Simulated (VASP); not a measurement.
# TiSe2 in VASP: notebook

One slab, TiSe2, is run at these levels: LDA; tasks: single point.

The COD entry that gives the cell may itself be a prediction, so a difference from it is no test against experiment.

All numbers are computed with VASP 6.6.1; they aren't measurements. Logs are shortened: lines on timing, memory, paths and dates and some standing lists are left out, and cuts for length are marked.

## Step 1: The structure

The cell holds a slab with vacuum, 3 atoms: a = 3.536 Å, b = 3.536 Å, c = 15.064 Å, α = 90.00°, β = 90.00°, γ = 120.00°.

## Step 2: Single point, LDA

Contents of INCAR:

```
PREC = Accurate ; ENCUT = 300
EDIFF = 1E-7 ; ISMEAR = 0
SIGMA = 0.05 ; LREAL = False
LASPH = True ; NELM = 120
ALGO = Normal ; ISIF = 2
LWAVE = False ; LCHARG = False
LDIPOL = True ; IDIPOL = 3
DIPOL = 0.5 0.5 0.500 ; NBANDS = 23
LVHAR = True ; LVACPOTAV = True
```

Contents of KPOINTS:

```
regular mesh
0
Gamma
  3 3 1
```

Contents of POSCAR:

```
TiSe2
1.0
    3.5360000000      0.0000000000      0.0000000000
   -1.7680000000      3.0622658300      0.0000000000
    0.0000000000      0.0000000000     15.0644416000
Se Ti
2 1
Direct
    0.6666666667      0.3333333333      0.3982889084
    0.3333333333      0.6666666667      0.6017110916
    0.0000000000      0.0000000000      0.5000000000
```

Potentials or basis: VASP PAW LDA potentials, release 64 (Se, Ti_sv).

Command:

```console
cat potpaw_LDA.64/Se/POTCAR potpaw_LDA.64/Ti_sv/POTCAR > POTCAR
mpirun -np 1 vasp_std > vasp.out
```

OUTCAR:

```text
PREC = Accurate
   ENCUT = 300
   EDIFF = 1E-7
   ISMEAR = 0
   LREAL = False
   LASPH = True
   NELM = 120
   ISIF = 2

 Found      3 irreducible k-points:

 Following reciprocal coordinates:
            Coordinates               Weight
  0.000000  0.000000  0.000000      1.000000
  0.333333  0.000000  0.000000      6.000000
  0.333333  0.333333  0.000000      2.000000
   k-points           NKPTS =      3   k-points in BZ     NKDIM =      3   number of bands    NBANDS=     23
   number of dos      NEDOS =    301   number of ions     NIONS =      3
   total plane-waves  NPLWV =  36000
   dimension x,y,z NGX =    20 NGY =   20 NGZ =   90
   dimension x,y,z NGXF=    40 NGYF=   40 NGZF=  180
   ions per type =               2   1
   NGX,Y,Z   is equivalent  to a cutoff of   9.40,  9.40,  9.93 a.u.
   NGXF,Y,Z  is equivalent  to a cutoff of  18.81, 18.81, 19.86 a.u.
 SYSTEM =  unknown system
   PREC   = accura    normal or accurate (medium, high low for compatibility)
   ISTART =      0    job   : 0-new  1-cont  2-samecut
   ICHARG =      2    charge: 1-file 2-atom 10-const
   ISPIN  =      1    spin polarized calculation?
   LNONCOLLINEAR =      F non collinear calculations
   LSORBIT =      F    spin-orbit coupling
   LASPH  =      T    aspherical Exc in radial PAW
   ENCUT  =  300.0 eV  22.05 Ry    4.70 a.u.   4.99  4.99 21.28*2*pi/ulx,y,z
   NELM   =    120;   NELMIN=  2; NELMDL= -5     # of ELM steps
   EDIFF  = 0.1E-06   stopping-criterion for ELM
   LREAL  =      F    real-space projection
   EDIFFG = 0.1E-05   stopping-criterion for IOM
   NSW    =      0    number of steps for IOM
   IBRION =     -1    ionic relax: 0-MD 1-quasi-New 2-CG
   NFREE  =      0    steps in history (QN), initial steepest desc. (CG)
   ISIF   =      2    stress and relaxation
   ISYM   =      2    0-nonsym 1-usesym 2-fastsym
   POTIM  = 0.5000    time-step for ionic-motion
   TEBEG  =    0.0;   TEEND  =   0.0 temperature during run
   PSTRESS=    0.0 pullay stress
   NELECT =      24.0000    total number of electrons
   NUPDOWN=      -1.0000    fix difference up-down
   EMIN   =  10.00;   EMAX   =-10.00  energy-range for DOS
   EFERMI =   0.00;   METHOD = LEGACY
   ISMEAR =     0;   SIGMA  =   0.05  broadening in eV -4-tet -1-fermi 0-gaus
   EFERMI_NEDOS =   21; number of points for ismear=-14 and -15
   IALGO  =     38    algorithm
   IMIX   =      4    mixing-type and parameters
     AMIX     =   0.40;   BMIX     =  1.00
     AMIX_MAG =   1.60;   BMIX_MAG =  1.00
  volume/ion in A,a.u.               =      54.37       366.93
  Fermi-wavevector in a.u.,A,eV,Ry     =   0.864256  1.633207 10.162720  0.746939
  Thomas-Fermi vector in A             =   1.982326
   LORBIT       =      0    0 simple, 1 ext, 2 COOP (PROOUT), +10 PAW based schemes
   GGA     = CA    functional components
   LHFCALC =     F    Hartree Fock is set to
   AEXX    =    0.0000 exact exchange contribution
   IVDW    =     0    specifies the selected vdW correction
   LEPSILON=     F    determine dielectric tensor
   LRPA    =     F    only Hartree local field effects (RPA)
 non-spin polarized calculation
 Gauss-broadening in eV      SIGMA  =   0.05
  energy-cutoff  :      300.00
  volume of cell :      163.12
 maximum number of plane-waves:      1953
 NGX is ok and might be reduce to    20
   NGX =  9   NGY =  9   NGZ = 43

 dipolmoment           0.000000      0.000000     -0.000000 electrons x Angstroem

 number of electron      24.0000008 magnetization

 dipolmoment           0.000000      0.000000      0.000000 electrons x Angstroem

 Free energy of the ion-electron system (eV)
  ---------------------------------------------------
  ext. energy  EPLUGINS =         0.00000000
  ---------------------------------------------------
  free energy    TOTEN  =       -19.79473108 eV

  energy without entropy =      -19.77759082  energy(sigma->0) =      -19.78616095

 E-fermi :  -1.3205     XC(G=0):  -4.7961

 val. band max:       -2.5603124627   @ k =   0.3333   0.0000   0.0000
 cond. band min:      -1.3052919253   @ k =   0.3333   0.0000   0.0000
 fundamental gap:      1.2550205374
 Fermi energy:        -1.3205204350

 k-point     1 :       0.0000    0.0000    0.0000
  band No.  band energies     occupation
      1     -58.1605      2.00000
      2     -34.8430      2.00000
      3     -34.7812      2.00000
      4     -34.7812      2.00000
      5     -15.1749      2.00000
      6     -14.2403      2.00000
[... 15 lines left out ...]
     22       6.5717      0.00000
     23       7.4887      0.00000

 k-point     2 :       0.3333    0.0000    0.0000
  band No.  band energies     occupation
      1     -58.1544      2.00000
      2     -34.8526      2.00000
      3     -34.8274      2.00000
      4     -34.7974      2.00000
      5     -14.2371      2.00000
      6     -13.8482      2.00000
[... 15 lines left out ...]
     22       6.8046      0.00000
     23       7.3858      0.00000

 k-point     3 :       0.3333    0.3333    0.0000
  band No.  band energies     occupation
      1     -58.1513      2.00000
      2     -34.8468      2.00000
      3     -34.8468      2.00000
      4     -34.8200      2.00000
      5     -13.6321      2.00000
      6     -13.6321      2.00000
[... 15 lines left out ...]
     22       8.2077      0.00000
     23       8.2077      0.00000

------------------------ aborting loop because EDIFF is reached ----------------------------------------

  FORCE on cell =-STRESS in cart. coord.  units (eV):
  Direction    XX          YY          ZZ          XY          YZ          ZX
  --------------------------------------------------------------------------------------
  -------------------------------------------------------------------------------------
  Total       -2.2192747     -2.2192747     -0.5824677      0.0000000      0.0000000      0.0000000
  in kB      -21.7978404    -21.7978404     -5.7210303      0.0000000      0.0000000      0.0000000
  external PRESSURE =     -16.4389037 kB  Pullay stress =       0.0000000 kB

 VOLUME and BASIS-vectors are now :
 -----------------------------------------------------------------------------
  energy-cutoff  :      300.00
  volume of cell :      163.12
      direct lattice vectors                 reciprocal lattice vectors
     3.536000000  0.000000000  0.000000000     0.282805430  0.163277791  0.000000000
    -1.768000000  3.062265830  0.000000000     0.000000000  0.326555582  0.000000000
     0.000000000  0.000000000 15.064441600     0.000000000  0.000000000  0.066381485

 POSITION                                       TOTAL-FORCE (eV/Angst)
 -----------------------------------------------------------------------------------
      1.76800      1.02076      6.00000         0.000000      0.000000      0.166936
     -0.00000      2.04151      9.06444        -0.000000      0.000000     -0.166936
      0.00000      0.00000      7.53222        -0.000000      0.000000      0.000000
 -----------------------------------------------------------------------------------
    total drift:                                0.000000      0.000000      0.000000

  FREE ENERGIE OF THE ION-ELECTRON SYSTEM (eV)
  ---------------------------------------------------
  free  energy   TOTEN  =       -19.7947310804 eV

  energy  without entropy=      -19.7775908227  energy(sigma->0) =      -19.78616095

 vacuum level on the upper side and lower side of the slab         4.118         4.118
```

Wall time 11 s (1 thread of AMD EPYC 7R13 (Zen 3), shared host); peak memory 0.12 GiB.

The run converged, but some of its settings lie outside the range that counts as converged, so its numbers aren't taken as properties of the slab.

What came out:

```
Free energy                     : -19.7947 eV
Largest force                   : 0.167 eV/Å
Band gap on the k mesh          : none (metal or under the smearing width)
Work function of the upper face : 5.44 eV
Work function of the lower face : 5.44 eV
```

Caveat: the k mesh is coarse (spacing up to 0.68 Å⁻¹), so the values aren't converged; the cutoff is under 1.25 times the usual one of these potentials, so pressure, stress and relaxed cells hold a basis-set (Pulay) error.

## Step 3: Single point, LDA

This run uses another cell than the first one, of 25.50 Å³/atom, 0.469 times its volume.

INCAR, as its differences from that of step 2:

```diff
@@ -1,2 +1,2 @@
-PREC = Accurate ; ENCUT = 300
+PREC = Accurate ; ENCUT = 400
 EDIFF = 1E-7 ; ISMEAR = 0
```

Contents of KPOINTS:

```
regular mesh
0
Gamma
  6 6 1
```

Contents of POSCAR:

```
TiSe2
1.0
    3.5360000000      0.0000000000      0.0000000000
   -1.7680000000      3.0622658300      0.0000000000
    0.0000000000      0.0000000000      7.0644416000
Se Ti
2 1
Direct
    0.6666666667      0.3333333333      0.2831080096
    0.3333333333      0.6666666667      0.7168919904
    0.0000000000      0.0000000000      0.5000000000
```

Potentials or basis: VASP PAW LDA potentials, release 64 (Se, Ti_sv).

Command:

```console
cat potpaw_LDA.64/Se/POTCAR potpaw_LDA.64/Ti_sv/POTCAR > POTCAR
mpirun -np 1 vasp_std > vasp.out
```

Wall time 11 s (1 thread of AMD EPYC 7R13 (Zen 3), shared host); peak memory 0.11 GiB.

These settings aren't checked as converged: the numbers below hold their error.

What came out:

| Property | Result |
| --- | --- |
| Free energy | -20.0869 eV |
| Largest force | 0.254 eV/Å |
| Band gap on the k mesh | none (metal or under the smearing width) |

## Step 4: Single point, LDA

INCAR, as its differences from that of step 3:

```diff
@@ -1,2 +1,2 @@
-PREC = Accurate ; ENCUT = 400
+PREC = Accurate ; ENCUT = 600
 EDIFF = 1E-7 ; ISMEAR = 0
```

Contents of KPOINTS:

```
regular mesh
0
Gamma
  3 3 1
```

Contents of POSCAR:

```
TiSe2
1.0
    3.5360000000      0.0000000000      0.0000000000
   -1.7680000000      3.0622658300      0.0000000000
    0.0000000000      0.0000000000     15.0644416000
Se Ti
2 1
Direct
    0.6666666667      0.3333333333      0.3982889084
    0.3333333333      0.6666666667      0.6017110916
    0.0000000000      0.0000000000      0.5000000000
```

Potentials or basis: VASP PAW LDA potentials, release 64 (Se, Ti_sv).

Command:

```console
cat potpaw_LDA.64/Se/POTCAR potpaw_LDA.64/Ti_sv/POTCAR > POTCAR
mpirun -np 1 vasp_std > vasp.out
```

OUTCAR:

```text
PREC = Accurate
   ENCUT = 600
   EDIFF = 1E-7
   ISMEAR = 0
   LREAL = False
   LASPH = True
   NELM = 120
   ISIF = 2

 Found      3 irreducible k-points:

 Following reciprocal coordinates:
            Coordinates               Weight
  0.000000  0.000000  0.000000      1.000000
  0.333333  0.000000  0.000000      6.000000
  0.333333  0.333333  0.000000      2.000000
   k-points           NKPTS =      3   k-points in BZ     NKDIM =      3   number of bands    NBANDS=     23
   number of dos      NEDOS =    301   number of ions     NIONS =      3
   total plane-waves  NPLWV =  94080
   dimension x,y,z NGX =    28 NGY =   28 NGZ =  120
   dimension x,y,z NGXF=    56 NGYF=   56 NGZF=  240
   ions per type =               2   1
   NGX,Y,Z   is equivalent  to a cutoff of  13.16, 13.16, 13.24 a.u.
   NGXF,Y,Z  is equivalent  to a cutoff of  26.33, 26.33, 26.49 a.u.
 SYSTEM =  unknown system
   PREC   = accura    normal or accurate (medium, high low for compatibility)
   ISTART =      0    job   : 0-new  1-cont  2-samecut
   ICHARG =      2    charge: 1-file 2-atom 10-const
   ISPIN  =      1    spin polarized calculation?
   LNONCOLLINEAR =      F non collinear calculations
   LSORBIT =      F    spin-orbit coupling
   LASPH  =      T    aspherical Exc in radial PAW
   ENCUT  =  600.0 eV  44.10 Ry    6.64 a.u.   7.06  7.06 30.09*2*pi/ulx,y,z
   NELM   =    120;   NELMIN=  2; NELMDL= -5     # of ELM steps
   EDIFF  = 0.1E-06   stopping-criterion for ELM
   LREAL  =      F    real-space projection
   EDIFFG = 0.1E-05   stopping-criterion for IOM
   NSW    =      0    number of steps for IOM
   IBRION =     -1    ionic relax: 0-MD 1-quasi-New 2-CG
   NFREE  =      0    steps in history (QN), initial steepest desc. (CG)
   ISIF   =      2    stress and relaxation
   ISYM   =      2    0-nonsym 1-usesym 2-fastsym
   POTIM  = 0.5000    time-step for ionic-motion
   TEBEG  =    0.0;   TEEND  =   0.0 temperature during run
   PSTRESS=    0.0 pullay stress
   NELECT =      24.0000    total number of electrons
   NUPDOWN=      -1.0000    fix difference up-down
   EMIN   =  10.00;   EMAX   =-10.00  energy-range for DOS
   EFERMI =   0.00;   METHOD = LEGACY
   ISMEAR =     0;   SIGMA  =   0.05  broadening in eV -4-tet -1-fermi 0-gaus
   EFERMI_NEDOS =   21; number of points for ismear=-14 and -15
   IALGO  =     38    algorithm
   IMIX   =      4    mixing-type and parameters
     AMIX     =   0.40;   BMIX     =  1.00
     AMIX_MAG =   1.60;   BMIX_MAG =  1.00
  volume/ion in A,a.u.               =      54.37       366.93
  Fermi-wavevector in a.u.,A,eV,Ry     =   0.864256  1.633207 10.162720  0.746939
  Thomas-Fermi vector in A             =   1.982326
   LORBIT       =      0    0 simple, 1 ext, 2 COOP (PROOUT), +10 PAW based schemes
   GGA     = CA    functional components
   LHFCALC =     F    Hartree Fock is set to
   AEXX    =    0.0000 exact exchange contribution
   IVDW    =     0    specifies the selected vdW correction
   LEPSILON=     F    determine dielectric tensor
   LRPA    =     F    only Hartree local field effects (RPA)
 non-spin polarized calculation
 Gauss-broadening in eV      SIGMA  =   0.05
  energy-cutoff  :      600.00
  volume of cell :      163.12
 maximum number of plane-waves:      5499
   NGX = 15   NGY = 15   NGZ = 61

 dipolmoment           0.000000      0.000000     -0.000000 electrons x Angstroem

 number of electron      24.0000002 magnetization

 dipolmoment           0.000000      0.000000      0.000000 electrons x Angstroem

 Free energy of the ion-electron system (eV)
  ---------------------------------------------------
  ext. energy  EPLUGINS =         0.00000000
  ---------------------------------------------------
  free energy    TOTEN  =       -19.79822244 eV

  energy without entropy =      -19.78108218  energy(sigma->0) =      -19.78965231

 E-fermi :  -1.3229     XC(G=0):  -4.7948

 val. band max:       -2.5600518258   @ k =   0.3333   0.0000   0.0000
 cond. band min:      -1.3076415051   @ k =   0.3333   0.0000   0.0000
 fundamental gap:      1.2524103207
 Fermi energy:        -1.3228700148

 k-point     1 :       0.0000    0.0000    0.0000
  band No.  band energies     occupation
      1     -58.1884      2.00000
      2     -34.8476      2.00000
      3     -34.7860      2.00000
      4     -34.7860      2.00000
      5     -15.1841      2.00000
      6     -14.2411      2.00000
[... 15 lines left out ...]
     22       6.5677      0.00000
     23       7.4875      0.00000

 k-point     2 :       0.3333    0.0000    0.0000
  band No.  band energies     occupation
      1     -58.1823      2.00000
      2     -34.8567      2.00000
      3     -34.8320      2.00000
      4     -34.8019      2.00000
      5     -14.2413      2.00000
      6     -13.8488      2.00000
[... 15 lines left out ...]
     22       6.8048      0.00000
     23       7.3845      0.00000

 k-point     3 :       0.3333    0.3333    0.0000
  band No.  band energies     occupation
      1     -58.1792      2.00000
      2     -34.8507      2.00000
      3     -34.8507      2.00000
      4     -34.8245      2.00000
      5     -13.6326      2.00000
      6     -13.6326      2.00000
[... 15 lines left out ...]
     22       8.2061      0.00000
     23       8.2061      0.00000

------------------------ aborting loop because EDIFF is reached ----------------------------------------

  FORCE on cell =-STRESS in cart. coord.  units (eV):
  Direction    XX          YY          ZZ          XY          YZ          ZX
  --------------------------------------------------------------------------------------
  -------------------------------------------------------------------------------------
  Total       -2.2029027     -2.2029027     -0.5727966      0.0000000      0.0000000      0.0000000
  in kB      -21.6370332    -21.6370332     -5.6260398      0.0000000      0.0000000      0.0000000
  external PRESSURE =     -16.3000354 kB  Pullay stress =       0.0000000 kB

 VOLUME and BASIS-vectors are now :
 -----------------------------------------------------------------------------
  energy-cutoff  :      600.00
  volume of cell :      163.12
      direct lattice vectors                 reciprocal lattice vectors
     3.536000000  0.000000000  0.000000000     0.282805430  0.163277791  0.000000000
    -1.768000000  3.062265830  0.000000000     0.000000000  0.326555582  0.000000000
     0.000000000  0.000000000 15.064441600     0.000000000  0.000000000  0.066381485

 POSITION                                       TOTAL-FORCE (eV/Angst)
 -----------------------------------------------------------------------------------
      1.76800      1.02076      6.00000        -0.000000      0.000000      0.184324
     -0.00000      2.04151      9.06444         0.000000     -0.000000     -0.184324
      0.00000      0.00000      7.53222        -0.000000      0.000000      0.000000
 -----------------------------------------------------------------------------------
    total drift:                                0.000000      0.000000      0.000000

  FREE ENERGIE OF THE ION-ELECTRON SYSTEM (eV)
  ---------------------------------------------------
  free  energy   TOTEN  =       -19.7982224415 eV

  energy  without entropy=      -19.7810821838  energy(sigma->0) =      -19.78965231

 vacuum level on the upper side and lower side of the slab         4.116         4.116
```

OSZICAR:

```text
N       E                     dE             d eps       ncg     rms          rms(c)
DAV:   1     0.189785544787E+03    0.18979E+03   -0.11305E+04   146   0.948E+02
DAV:   2     0.681552231386E+00   -0.18910E+03   -0.18155E+03   161   0.235E+02
DAV:   3    -0.217489794551E+02   -0.22431E+02   -0.22135E+02   221   0.740E+01
[... 16 lines left out ...]
DAV:  20    -0.197982198891E+02   -0.37947E-05   -0.31115E-07   143   0.342E-03    0.231E-03
DAV:  21    -0.197982221193E+02   -0.22302E-05   -0.22746E-07   143   0.300E-03    0.926E-04
DAV:  22    -0.197982222911E+02   -0.17177E-06   -0.21108E-08   127   0.119E-03    0.307E-04
DAV:  23    -0.197982224132E+02   -0.12208E-06   -0.46403E-09   127   0.351E-04    0.269E-04
DAV:  24    -0.197982224415E+02   -0.28338E-07   -0.22243E-09   104   0.325E-04
   1 F= -.19798222E+02 E0= -.19789652E+02  d E =-.171403E-01
```

stdout:

```text
POSCAR found type information on POSCAR SeTi
 POSCAR found :  2 types and       3 ions
 scaLAPACK will be used
 LDA part: xc-table for (Slater(with rela. corr.)+CA(PZ))
 , standard interpolation
 POSCAR, INCAR and KPOINTS ok, starting setup
 FFT: planning ... GRIDC
 FFT: planning ... GRID_SOFT
 FFT: planning ... GRID
 WAVECAR not read
 entering main loop
 -----------------------------------------------------------------------------
|                                                                             |
|           W    W    AA    RRRRR   N    N  II  N    N   GGGG   !!!           |
|           W    W   A  A   R    R  NN   N  II  NN   N  G    G  !!!           |
|           W    W  A    A  R    R  N N  N  II  N N  N  G       !!!           |
|           W WW W  AAAAAA  RRRRR   N  N N  II  N  N N  G  GGG   !            |
|           WW  WW  A    A  R   R   N   NN  II  N   NN  G    G                |
|           W    W  A    A  R    R  N    N  II  N    N   GGGG   !!!           |
|                                                                             |
|     Did not find any points to average over, which means that no vacuum     |
|     field-free region was found. Please increase the size of  your cell     |
|     in the dimension of the dipole correction to obtain accurate            |
|     workfunction values.                                                    |
|                                                                             |
 -----------------------------------------------------------------------------
```

Run time: 30 s. Hardware: 1 thread of AMD EPYC 7R13 (Zen 3), shared host; peak memory 0.2 GiB.

The run converged, but some of its settings lie outside the range that counts as converged, so its numbers aren't taken as properties of the slab.

What came out:

```yaml
Free_energy: -19.7982 eV
Largest_force: 0.184 eV/Å
Band_gap_on_the_k_mesh: none (metal or under the smearing width)
Work_function_of_the_upper_face: 5.44 eV
Work_function_of_the_lower_face: 5.44 eV
```

Caveat: the k mesh is coarse (spacing up to 0.68 Å⁻¹), so the values aren't converged.
